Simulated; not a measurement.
Input and command of a calculation (plane waves; scalar-relativistic PAW potentials unless the input names others):

```yaml
crystal:
  lattice:
    - [0.0, 3.701, 3.701]
    - [3.701, 0.0, 3.701]
    - [3.701, 3.701, 0.0]
  atoms:
    - { symbol: Sc, position: [0.0, 0.0, 0.0] }
    - { symbol: B, position: [0.837, 0.5, 0.5] }
    - { symbol: B, position: [0.837, 0.5, 0.163] }
    - { symbol: B, position: [0.5, 0.837, 0.163] }
    - { symbol: B, position: [0.5, 0.837, 0.5] }
    - { symbol: B, position: [0.163, 0.5, 0.5] }
    - { symbol: B, position: [0.5, 0.163, 0.5] }
    - { symbol: B, position: [0.5, 0.163, 0.837] }
    - { symbol: B, position: [0.163, 0.5, 0.837] }
    - { symbol: B, position: [0.163, 0.837, 0.5] }
    - { symbol: B, position: [0.5, 0.5, 0.837] }
    - { symbol: B, position: [0.5, 0.5, 0.163] }
    - { symbol: B, position: [0.837, 0.163, 0.5] }
basis:
  ecutwfc: 500
kpoints:
  mp_grid: { grid: [10, 10, 10] }
hamiltonian:
  xc: r2scan
scf:
  occupations: { method: gaussian, width: 0.1 }
  max_iter: 75
output:
  forces: true
  eigenvalues: true
  stress: true
relax:
  adjacent_minimum: "off"
  f_tol: 0.01
  max_steps: 80
  cell: { stress_tol: 0.05 }
magnetization:
  spin_polarized: many
```

```bash
dft run input.yaml --threads 1 --pin off --max-ram 2560MiB --backend cpu --events-out ev --progress --plain --runs-dir out
```

Q: What is wrong with this input?

A: The program refuses it, because of a value of the wrong type (magnetization.spin_polarized: not typed → "many"). Without that key it is accepted.

Abridged log:
```
Error: YAML parse error: error: line 39 column 19: invalid boolean (strict mode expects true/false)
  --> <input>:39:19
   |
37 |   cell: { stress_tol: 0.05 }
38 | magnetization:
39 |   spin_polarized: many
   |                   ^ invalid boolean (strict mode expects true/false)
```